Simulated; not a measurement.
Set up this calculation, as the native input.

```yaml
Task: band structure
Functional: r2SCAN
Potentials_or_basis: built-in PAW
Cutoff: "500 eV (not typed: the program's choice for these potentials)"
k_mesh: 6 × 6 × 6
Occupations: fermi-dirac, width 0.05 eV
Spin: no spin polarisation
Path: "[[\"G\", \"X\", \"Y\", \"S\", \"G\", \"Z\", \"S1\", \"N\", \"P\", \"Y1\", \"Z\"], [\"X\", \"P\"]]"
Points_for_each_segment_of_the_path: 14
```

Crystal: GeSe2.

```
Se Ge
1.0
    -2.96832    2.96832    4.78565
     2.96832   -2.96832    4.78565
     2.96832    2.96832   -4.78565
Se Ge
4 2
Cartesian
  1.4842 1.4127 -1.1964
  1.4127 4.4525 1.1964
  1.5557 -1.4842 5.9821
  1.4842 1.5557 3.5892
  0.0000 0.0000 0.0000
  0.0000 2.9683 2.3928
```

The cell comes from a database or a generator and needn't be the stable form of this composition.

One way to write it, as run:

input.yaml

```yaml
crystal:
  lattice:
    - [-2.9683150457, 2.9683150457, 4.7856540259]
    - [2.9683150457, -2.9683150457, 4.7856540259]
    - [2.9683150457, 2.9683150457, -4.7856540259]
  atoms:
    - { symbol: Se, position: [0.11295678, 0.125, 0.48795678] }
    - { symbol: Se, position: [0.875, 0.36295678, 0.98795678] }
    - { symbol: Se, position: [0.375, 0.88704322, 0.01204322] }
    - { symbol: Se, position: [0.63704322, 0.625, 0.51204322] }
    - { symbol: Ge, position: [0.0, 0.0, 0.0] }
    - { symbol: Ge, position: [0.75, 0.25, 0.5] }
hamiltonian:
  xc: r2scan
  pseudopotentials: { kind: paw }
kpoints:
  mp_grid: { grid: [6, 6, 6] }
  band_path:
    path:
      - [[0.0, 0.0, 0.0], [0.0, 0.0, 0.5], [-0.1923567338, 0.1923567338, 0.5], [-0.3461783669, 0.3461783669, 0.3461783669], [0.0, 0.0, 0.0], [0.5, 0.5, -0.5], [0.3461783669, 0.6538216331, -0.3461783669], [0.0, 0.5, 0.0], [0.25, 0.25, 0.25], [0.5, 0.5, -0.1923567338], [0.5, 0.5, -0.5]]
      - [[0.0, 0.0, 0.5], [0.25, 0.25, 0.25]]
    npoints: 14
scf:
  occupations: { method: fermi_dirac, width: 0.05 }
  n_extra_bands: 15
output:
  forces: true
  stress: true
  eigenvalues: true
  fatbands: false
  write_density: true
  write_potential: true
  elf: true
  volumetric_format: npy
```

Potentials or basis: built-in PAW.

Command:

```sh
$ dft run input.yaml --threads 2 --pin off --max-ram 5632MiB --backend cpu --events-out ev --progress --plain --runs-dir out
```

Results of the run:

```yaml
Pressure: 0.0 GPa
Largest_force: 0.018 eV/Å
Band_gap_on_the_k_mesh: 1.98 eV, indirect (least direct gap 2.22 eV)
Band_gap_along_the_path: 1.97 eV, indirect (least direct gap 2.22 eV)
```

Caveat: the PAW data sets come from PBE, with cores solved anew for the run's functional, which leaves a small shift of forces and pressure.

It took 97 s on 2 threads of Intel(R) Xeon(R) Processor @ 2.70GHz, on a shared host, peak memory 1.6 GiB.
